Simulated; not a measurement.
AlN (P6_3mc): PBEsol against LDA and r²SCAN

```
Al N
1.0
     3.11383    0.00000    0.00000
    -1.55692    2.69666    0.00000
     0.00000    0.00000    4.98285
Al N
2 2
Direct
  0.33333 0.66667 0.99899
  0.66667 0.33333 0.49899
  0.33333 0.66667 0.38101
  0.66667 0.33333 0.88101
```

This cell (10.46 Å³ an atom) was relaxed by PAW under PBEsol, and each functional gets its own cell relaxed so. Quantity: Kohn-Sham band edges (generalised Kohn-Sham for r²SCAN; the gap between refined extrema, the direct gap on the fine mesh).

Runs: (1) PBEsol, all-electron LAPW, scalar-relativistic; k mesh 8×8×6, fixed occupations, basis error target 1 meV/atom. (2) LDA, all-electron LAPW, scalar-relativistic; k mesh 8×8×6, fixed occupations, basis error target 1 meV/atom. (3) r²SCAN, all-electron LAPW, scalar-relativistic; k mesh 8×8×6, fixed occupations, basis error target 1 meV/atom.

Under PBEsol: gap = 4.11 eV, least direct gap = 4.11 eV, electron conductivity mass = 0.296 mₑ, ε∞ without local fields (PAW) = 4.75.

**Question.** Which way does LDA move the volume, and by how much?

**Answer.** a = 3.089, c = 4.943 Å, 10.21 Å³ an atom: 2.4 % smaller.

**Question.** What does LDA give for these quantities?

**Answer.** 

```tsv
quantity	PBEsol	LDA	change
gap	4.11 eV	4.42 eV	+8 %
least direct gap	4.11 eV	4.42 eV	+8 %
electron conductivity mass	0.296 mₑ	0.317 mₑ	+7 %
ε∞ without local fields (PAW)	4.75	4.69	-1 %
```

**Question.** Which way does r²SCAN move the volume, and by how much?

**Answer.** a = 3.107, c = 4.979 Å, 10.40 Å³ an atom: 0.5 % smaller.

**Question.** What does r²SCAN give for these quantities?

**Answer.** 

| quantity | PBEsol | r²SCAN | change |
| --- | --- | --- | --- |
| gap | 4.11 eV | 4.91 eV | +20 % |
| least direct gap | 4.11 eV | 4.91 eV | +20 % |
| electron conductivity mass | 0.296 mₑ | 0.307 mₑ | +4 % |
| ε∞ without local fields (PAW) | 4.75 | 4.19 | -12 % |

Known limits: semilocal gaps are low, and light masses and ε∞ follow the gap.

Time and hardware: 9 timed runs behind this (inputs of 4 atoms) took 20 to 63 s of wall time each (median 37 s), on 2 threads of AMD EPYC 7R43 (Zen 3) or Arm Neoverse V1. For example: r2SCAN band structure (2 runs), 41 to 49 s each; PBEsol band structure (2 runs), 37 to 62 s each; LDA band structure (2 runs), 37 to 63 s each. Launch command: `dft run input.yaml --threads 2 --pin off --max-ram 6144MiB --backend cpu --events-out ev --progress --plain --runs-dir out`. The times give a sense of scale, and aren't a controlled comparison. The hosts were shared, so the times are rough. The program was a development build.
